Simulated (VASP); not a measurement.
Runs of VASP 6.6.1 on LaZn. It takes space group Pm-3m (No. 221, cubic). The conventional cell has a = 3.750 Å, b = 3.750 Å, c = 3.750 Å, α = 90.00°, β = 90.00°, γ = 90.00°. Around La (site symmetry m-3m) lie 8 Zn at 3.25 Å. Around Zn (site symmetry m-3m) lie 8 La at 3.25 Å. 

```csv
task,cell,k mesh,cutoff (eV),k mesh for the DOS,occupations for the DOS,gap on the mesh (eV),pressure (GPa)
single point,"Pm-3m, 26.37 Å³/atom",6 × 6 × 6,520,-,-,none,0.5
single point,"Pm-3m, 26.62 Å³/atom",12 × 12 × 12,520,-,-,none,0.0
single point,the database's cell and atoms,12 × 12 × 12,520,-,-,none,(a)
relaxation of cell and atoms,relaxed,12 × 12 × 12,600,-,-,none,0.0
```

Alike in all rows: level PBE; potentials or basis VASP PAW PBE potentials, release 64 (La, Zn); no spin polarisation; smearing gaussian 0.1 eV.

Question: Estimate the missing entries.

Answer: (a) 0.4.

A k mesh can miss the band edges, and the runs leave out spin-orbit coupling on La.

A gap of «none» marks a metal or a gap under the smearing width.

Wall-clock times with 2 atoms in the input: PBE single point (3 runs), 16 to 39 s each; PBE cell relaxation, 65 s. They ran on one MPI rank of Intel Xeon Platinum 8559C (Emerald Rapids). Launch command: `mpirun -np 1 vasp_std > vasp.out`. Each time covers all that its run computed. The hosts were shared, so the times are rough.
